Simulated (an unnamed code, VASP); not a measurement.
## Fe2B: VASP beside the unnamed code

One calculation is typed for both programs; each brings its own data sets and cutoff. How far apart do they land? The cell is taken from a series of VASP runs on this material, whose earlier steps may have relaxed, scaled or displaced it; both programs get it as it stands.

Method: plane waves, with VASP 6.6.1 beside it; single point at LDA, single point at PBEsol and single point at PBEsol, DFT+U, in the unnamed code.

## 1. The starting structure

Symmetry: I4/mcm, No. 140, tetragonal system. The conventional cell has a = 5.099 Å, b = 5.099 Å, c = 4.240 Å, α = 90.00°, β = 90.00°, γ = 90.00°. Fe has 4 B at 2.18 Å and 3 Fe at 2.41 to 2.43 Å nearest. Nearest to B lie 2 B at 2.12 Å and 8 Fe at 2.18 Å. Farther neighbours are not listed.

Structure file:

```cif
data_structure
_symmetry_space_group_name_H-M 'P 1'
_symmetry_Int_Tables_number 1
_cell_length_a 4.1826
_cell_length_b 4.1826
_cell_length_c 4.1826
_cell_angle_alpha 104.887
_cell_angle_beta 104.887
_cell_angle_gamma 119.090
_cell_volume 55.12
loop_
_atom_site_label
_atom_site_type_symbol
_atom_site_fract_x
_atom_site_fract_y
_atom_site_fract_z
_atom_site_occupancy
Fe1 Fe 0.66700 0.83300 0.50000 1
Fe2 Fe 0.83300 0.33300 0.16600 1
Fe3 Fe 0.33300 0.16700 0.50000 1
Fe4 Fe 0.16700 0.66700 0.83400 1
B5 B 0.25000 0.25000 0.00000 1
B6 B 0.75000 0.75000 0.00000 1
```

## 2. VASP: single point, LDA

A single point gives forces, pressure and levels at one fixed geometry, so differences don't come from the geometry; what else differs is listed under the comparison.

Lines of VASP's logs that name or quote its potential files are left out.

Contents of INCAR:

```
SYSTEM = Fe2B
PREC = Accurate
ENCUT = 400
EDIFF = 1E-06
NELM = 150
ISMEAR = 1
SIGMA = 0.15
LREAL = .FALSE.
ALGO = Normal
GGA = CA
NBANDS = 28
ISPIN = 2
MAGMOM = 3 3 3 3 0 0
LMAXMIX = 4
LORBIT = 11
LWAVE = .FALSE.
LCHARG = .FALSE.
KPAR = 4
```

Contents of POSCAR:

```
Fe2B
1.0
   -2.5495000000      2.5495000000      2.1200000000
    2.5495000000     -2.5495000000      2.1200000000
    2.5495000000      2.5495000000     -2.1200000000
Fe B
4 2
Direct
    0.6670000000      0.8330000000      0.5000000000
    0.8330000000      0.3330000000      0.1660000000
    0.3330000000      0.1670000000      0.5000000000
    0.1670000000      0.6670000000      0.8340000000
    0.2500000000      0.2500000000      0.0000000000
    0.7500000000      0.7500000000      0.0000000000
```

Contents of KPOINTS:

```
Automatic mesh
0
Gamma
10 10 10
0 0 0
```

Potentials, in the order of the species: Fe and B (LDA family, release 64).

Started as:

```console
$ mpirun -np 4 vasp_std
```

Numbers of over 12 decimals in the logs are rounded to 6 here.

Log:

```text
[banner, memory and clock lines left out]
running    4 mpi-ranks, on    1 nodes
 distrk:  each k-point on    1 cores,    4 groups
 distr:  one band on    1 cores,    1 groups

 POSCAR found type information on POSCAR FeB
 POSCAR found :  2 types and       6 ions
 LDA part: xc-table for (Slater(with rela. corr.)+CA(PZ))
 , standard interpolation
 POSCAR, INCAR and KPOINTS ok, starting setup
 FFT: planning ... GRIDC
 FFT: planning ... GRID_SOFT
 FFT: planning ... GRID
 WAVECAR not read
 entering main loop
       N       E                     dE             d eps       ncg     rms          rms(c)
DAV:   1     0.248382918964E+03    0.24838E+03   -0.13827E+04 11424   0.145E+03
DAV:   2    -0.406720750386E+02   -0.28905E+03   -0.27499E+03 11428   0.345E+02
DAV:   3    -0.620695059582E+02   -0.21397E+02   -0.19517E+02 14268   0.117E+02
DAV:   4    -0.630608716997E+02   -0.99137E+00   -0.96840E+00 15992   0.251E+01
DAV:   5    -0.630804356122E+02   -0.19564E-01   -0.19530E-01 15508   0.318E+00    0.331E+01
DAV:   6    -0.585615745013E+02    0.45189E+01   -0.10286E+02 16392   0.141E+02    0.207E+01
DAV:   7    -0.540054155611E+02    0.45562E+01   -0.23859E+01 14244   0.728E+01    0.844E+00
DAV:   8    -0.540159875317E+02   -0.10572E-01   -0.15257E+00 14076   0.897E+00    0.282E+00
DAV:   9    -0.539350616606E+02    0.80926E-01   -0.13018E-01 16168   0.478E+00    0.873E-01
DAV:  10    -0.539245621974E+02    0.10499E-01   -0.11116E-02 15432   0.874E-01    0.292E-01
DAV:  11    -0.539232452395E+02    0.13170E-02   -0.15410E-03 12276   0.486E-01    0.732E-02
DAV:  12    -0.539232464129E+02   -0.11734E-05   -0.86702E-05 16092   0.962E-02    0.356E-02
DAV:  13    -0.539232478137E+02   -0.14008E-05   -0.76340E-06 13940   0.308E-02    0.132E-02
DAV:  14    -0.539232473417E+02    0.47195E-06   -0.22418E-06  8000   0.241E-02
   1 F= -.53923247E+02 E0= -.53923377E+02  d E =0.389942E-03  mag=     6.5549
```

From OUTCAR (step 2):

```text
ion  position               nearest neighbor table
   1  0.667  0.833  0.500-   5 2.18   6 2.18   6 2.18   5 2.18   3 2.41   3 2.43   3 2.43   4 2.69
                             2 2.69   2 2.69   4 2.69   4 2.72   2 2.72   4 2.72   2 2.72
   2  0.833  0.333  0.166-   5 2.18   6 2.18   6 2.18   5 2.18   4 2.41   4 2.43   4 2.43   1 2.69
                             3 2.69   3 2.69   1 2.69   3 2.72   1 2.72   3 2.72   1 2.72
   3  0.333  0.167  0.500-   6 2.18   5 2.18   5 2.18   6 2.18   1 2.41   1 2.43   1 2.43   2 2.69
                             4 2.69   4 2.69   2 2.69   2 2.72   4 2.72   4 2.72   2 2.72
   4  0.167  0.667  0.834-   6 2.18   5 2.18   5 2.18   6 2.18   2 2.41   2 2.43   2 2.43   3 2.69
                             1 2.69   1 2.69   3 2.69   3 2.72   1 2.72   1 2.72   3 2.72
   5  0.250  0.250  0.000-   6 2.12   6 2.12   2 2.18   3 2.18   4 2.18   2 2.18   3 2.18   4 2.18
                             1 2.18   1 2.18
   6  0.750  0.750  0.000-   5 2.12   5 2.12   1 2.18   2 2.18   4 2.18   3 2.18   1 2.18   3 2.18
                             4 2.18   2 2.18

  LATTYP: Found a body centered tetragonal cell.
 ALAT       =     5.0990000000
 C/A-ratio  =     0.8315355952

 Subroutine GETGRP returns: Found 16 space group operations
 (whereof  8 operations were pure point group operations)

The static configuration has the point symmetry C_4h.
 The point group associated with its full space group is D_4h.

 Found    102 irreducible k-points:

   k-points           NKPTS =    102   k-points in BZ     NKDIM =    102   number of bands    NBANDS=     28

   dimension x,y,z NGX =    28 NGY =   28 NGZ =   28
   dimension x,y,z NGXF=    56 NGYF=   56 NGZF=   56

   ENCUT  =  400.0 eV  29.40 Ry    5.42 a.u.   6.82  6.82  6.82*2*pi/ulx,y,z

   NELECT =      38.0000    total number of electrons

 k-points in reciprocal lattice and weights: Automatic mesh
   0.00000000  0.00000000  0.00000000       0.001
   0.10000000  0.00000000 -0.00000000       0.008
   0.20000000  0.00000000 -0.00000000       0.008
   0.30000000  0.00000000  0.00000000       0.008
   0.40000000  0.00000000  0.00000000       0.008
   0.50000000  0.00000000 -0.00000000       0.004
   0.10000000  0.10000000 -0.00000000       0.008
   0.20000000  0.10000000 -0.00000000       0.016
   0.30000000  0.10000000 -0.00000000       0.016
[...]
-0.40000000 -0.40000000  0.40000000       0.002
   0.50000000  0.50000000  0.50000000       0.001

 average (electrostatic) potential at core
       1 -42.9816       2 -42.9816       3 -42.9816       4 -42.9816       5 -31.1732
       6 -31.1732

 E-fermi :   6.8418

 spin component 1
 k-point     1 :       0.0000    0.0000    0.0000
  band No.  band energies     occupation
    ...
     17       5.2786      1.00000
     18       5.5337      1.00000
     19       6.0725      1.00000
     20       6.0725      1.00000
     21       6.5090      1.00370
     22       7.4806     -0.00000
     23       8.4926     -0.00000
     24       8.4926     -0.00000
     25       9.9449      0.00000
     26       9.9449      0.00000
    ...

 k-point     2 :       0.1000    0.0000   -0.0000
  band No.  band energies     occupation
    ...
     17       5.3203      1.00000
     18       5.6468      1.00000
     19       6.0556      1.00000
     20       6.0757      1.00000
     21       6.4525      1.00075
     22       7.4135     -0.00000
     23       8.2209     -0.00000
     24       8.2636     -0.00000
     25       9.7366     -0.00000
     26       9.9945      0.00000
    ...

 k-point     3 :       0.2000    0.0000   -0.0000
  band No.  band energies     occupation
    ...
     17       5.4621      1.00000
     18       5.8151      1.00000
     19       6.0270      1.00000
     20       6.0979      1.00000
     21       6.3073      1.00000
     22       7.0827     -0.02280
     23       7.7179     -0.00000
     24       8.1040     -0.00000
     25       9.0666     -0.00000
     26       9.9660      0.00000
    ...

 k-point     4 :       0.3000    0.0000    0.0000
  band No.  band energies     occupation
    ...
     18       5.8845      1.00000
     19       5.9957      1.00000
     20       6.1346      1.00000
     21       6.1786      1.00000
     22       6.6495      1.03499
     23       7.2879     -0.00011
     24       8.1083     -0.00000
     25       8.3182     -0.00000
     26       9.7705     -0.00000
     27      11.8801      0.00000
    ...

 k-point     5 :       0.4000    0.0000    0.0000
  band No.  band energies     occupation
    ...
     18       6.0109      1.00000
     19       6.0736      1.00000
     20       6.1489      1.00000
     21       6.1629      1.00000
     22       6.3810      1.00006
     23       6.9534      0.02576
     24       7.2719     -0.00019
     25       8.6280     -0.00000
     26       9.4432     -0.00000
     27      12.3254      0.00000
    ...

 k-point     6 :       0.5000    0.0000   -0.0000
  band No.  band energies     occupation
    ...
     20       6.1744      1.00000
     21       6.3836      1.00007
     22       6.3836      1.00007
     23       6.7265      0.98160
     24       6.7265      0.98160
     25       9.0408     -0.00000
     26       9.0408     -0.00000
     27      13.0096      0.00000
     28      13.0108      0.00000

  Total       -8.8540996     -8.8540996     -8.0123185      0.0000000      0.0000000      0.0000000
  in kB     -257.3647707   -257.3647707   -232.8964691      0.0000000      0.0000000      0.0000000
  external PRESSURE =    -249.2086701 kB  Pullay stress =       0.0000000 kB

  energy-cutoff  :      400.00
  volume of cell :       55.12
      direct lattice vectors                 reciprocal lattice vectors
    -2.549500000  2.549500000  2.120000000     0.000000000  0.196116886  0.235849057
     2.549500000 -2.549500000  2.120000000     0.196116886  0.000000000  0.235849057
     2.549500000  2.549500000 -2.120000000     0.196116886  0.196116886  0.000000000

 POSITION                                       TOTAL-FORCE (eV/Angst)
 -----------------------------------------------------------------------------------
      1.69797      0.85153      2.12000         0.034121     -0.034121     -0.000000
     -0.85153      1.69797      2.12000         0.034121      0.034121      0.000000
      0.85153      1.69797      0.00000        -0.034121      0.034121     -0.000000
      3.40103      0.85153      0.00000        -0.034121     -0.034121     -0.000000
      0.00000      0.00000      1.06000        -0.000000     -0.000000     -0.000000
      0.00000      0.00000      3.18000        -0.000000      0.000000     -0.000000
 -----------------------------------------------------------------------------------
    total drift:                               -0.000000     -0.000000      0.000000

  FREE ENERGIE OF THE ION-ELECTRON SYSTEM (eV)
  ---------------------------------------------------
  free  energy   TOTEN  =       -53.9232473417 eV

  energy  without entropy=      -53.9236372833  energy(sigma->0) =      -53.92337732

 total charge
# of ion       s       p       d       tot
------------------------------------------
    1        0.463   0.633   6.358   7.454
    2        0.463   0.633   6.358   7.454
    3        0.463   0.633   6.358   7.454
    4        0.463   0.633   6.358   7.454
    5        0.671   1.124   0.000   1.795
    6        0.671   1.124   0.000   1.795
--------------------------------------------------
tot          3.194   4.780  25.431  33.406

 magnetization (x)
# of ion       s       p       d       tot
------------------------------------------
    1       -0.003  -0.019   1.696   1.673
    2       -0.003  -0.019   1.696   1.673
    3       -0.003  -0.019   1.696   1.673
    4       -0.003  -0.019   1.696   1.673
    5       -0.019  -0.071   0.000  -0.091
    6       -0.019  -0.071   0.000  -0.091
--------------------------------------------------
tot         -0.051  -0.220   6.783   6.512

[... 6 further parts left out ...]
```

The magnetic state follows from one typed start and may not be the lowest.

(Continued in part 2 of 3.)

[Lines on the potential files, build, host, timing and source positions are cut from VASP's logs without a mark.]

[Logs are printed without paths, hosts, clocks, repeated set-up lines and the standing remarks that a program may print on its own settings, such as how far it seeks lower states.]

[Hosts, paths, dates, database ids (printed as entryN), source tags and the programs' standing remarks are cut or masked in the printed files.]
